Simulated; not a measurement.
**SnO2, one structure, two calculations**

Cell: a Materials Project structure (computed, not necessarily an observed phase).

Space group Pbcn (No. 60); a = 4.7351, b = 5.7509, c = 5.2471 Å.

```csv
site,Wyckoff,site symmetry,x,y,z
Sn,4c,.2.,0.5000,0.6654,0.7500
O,8d,1,0.7303,0.6071,0.0786
```

One atom of each set is listed.

First run. Level of theory: DFT, PBE, plane waves and PAW, scalar-relativistic, 420 eV cutoff, Γ-centred 5×4×5 k-points, Fermi–Dirac smearing 0.02 eV.

```json
{"site": "Sn", "V_zz (10²¹ V/m²)": "-2.79", "η": "0.64"}
{"site": "O", "V_zz (10²¹ V/m²)": "-10.56", "η": "0.42"}
```

Second run. The same atoms and settings, except that the functional is r2SCAN and the cutoff is 500 eV.

Q: Given the first result, estimate the second.

A: 

```tsv
site	V_zz	η	change of V_zz
Sn	-2.76	0.61	+0.03
O	-10.35	0.41	+0.21
```

The largest change of V_zz is on O, from -10.56 to -10.35. In per cent, |V_zz| changes by -1 on Sn, -2 on O (all sites that start above 0.5). Isomer shifts (Sn against SnO₂, from the density at the nucleus and a line fitted to measured compounds for each functional; the lines scatter by about 0.1 mm/s, so smaller changes between functionals mean little): Sn 0.01 → 0.01 mm/s.

Without spin–orbit coupling (the program notes it for Sn) the gradients can shift by some per cent, and by up to a factor of two, as the program warns.
For the first run: At this cell the PBE pressure is 7 GPa, so with PBE the cell would grow if it were relaxed. The entry's cell may itself be off.
For the second run: With these PAW files V_zz is typically within 2 to 3 % of all-electron values, but misses above 10 % occur on Sn.

Cost: of two timed runs behind this (inputs of 12 atoms), the shorter took 10 s of wall time and the longer 20 s, on one thread of AMD EPYC 9R14 (Zen 4). Launch command: `dft run input.yaml --threads 1 --pin off --max-ram 2560MiB --backend cpu --events-out ev --progress --plain --runs-dir out`. The hosts were shared, and the program was a development build.
